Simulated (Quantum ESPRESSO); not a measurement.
## AlAs: zone-centre phonons and dielectric response under several settings

```
CELL_PARAMETERS angstrom
0.00000 2.83040 2.83040
2.83040 0.00000 2.83040
2.83040 2.83040 0.00000
ATOMIC_POSITIONS crystal
As 0.75000 0.75000 0.75000
Al 0.00000 0.00000 0.00000
```

All runs used Quantum ESPRESSO 7.5; potentials PseudoDojo 0.4.1 SR PBE standard; k mesh 6 × 6 × 6, shifted; no spin polarisation; cutoff 1143 eV; occupations smeared at first, fixed for the response.

```csv
level,geometry,volume (Å³/atom),pressure (GPa),lowest optical mode without the field (cm⁻¹),highest mode with the field (cm⁻¹),ε∞ (mean),ε0 (mean)
BLYP,"given cell, atoms relaxed",22.67,5.1,361,399,8.72,10.7
vdW-DF-cx,relaxed cell,?,0.0,?,?,?,?
```

Task: What stands in the row left open?

Result: Volume 22.92 Å³/atom; lowest optical mode without the field 353 cm⁻¹; highest mode with the field 390 cm⁻¹; ε∞ 9.27; ε0 11.3.

Caveats: the potentials were made for another functional, which shifts forces and pressure; the cell is more than 3 GPa from zero pressure, which shifts response properties (some runs).

For the row left open. Caveat: the potentials were made for another functional, which shifts forces and pressure.

Wall time of the runs: BLYP phonon run, 11 min; vdW-DF-cx phonon run, 18 min. They ran on one thread of Arm Neoverse V1. This isn't a like-for-like benchmark. The hosts were shared with other jobs, which can slow a run.
